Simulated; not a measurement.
Runs of the program on SiC (Moissanite 3C). It takes space group F-43m (No. 216, cubic). Conventional cell: a = 4.358 Å, b = 4.358 Å, c = 4.358 Å, α = 90.00°, β = 90.00°, γ = 90.00°. Si (site symmetry -43m) is surrounded by 4 C at 1.89 Å. C (site symmetry -43m) is surrounded by 4 Si at 1.89 Å.

```csv
task,level,potentials or basis,k mesh,cutoff (eV),points for each segment of the path,mesh quality,V0 of scaled cells (Å³/atom),B0 (GPa)
equation of state,r2SCAN,built-in PAW,10 × 10 × 10,500,-,not flagged,10.33,(a)
equation of state,PBEsol,JTH PAW,10 × 10 × 10,780,-,not flagged,10.31,221
equation of state,BPBE,built-in PAW,10 × 10 × 10,420,-,not flagged,(b),212
equation of state,r2SCAN+rVV10,built-in PAW,10 × 10 × 10,500,-,not flagged,10.31,229
```

Alike in all rows: no spin polarisation; cell as given; smearing fermi-dirac 0.05 eV.

Estimate the missing entries.

(a) 227; (b) 10.51.

Caveats: the PAW data sets come from PBE, with cores solved anew for the run's functional, which leaves a small shift of forces and pressure (some runs); the potentials were made for another functional, which shifts forces and pressure (some runs).

Not every run made on this cell is shown here.

Time and hardware: 4 timed runs behind this (inputs of 2 atoms) took 4 to 19 s of wall time each, on 1 to 2 threads of various AMD EPYC and Intel Xeon processors. Of these: BPBE equation of state, 4 s on 2 threads; r2SCAN equation of state, 19 s on one thread. This isn't a like-for-like benchmark. The hosts were shared with other jobs. The program was a development build.
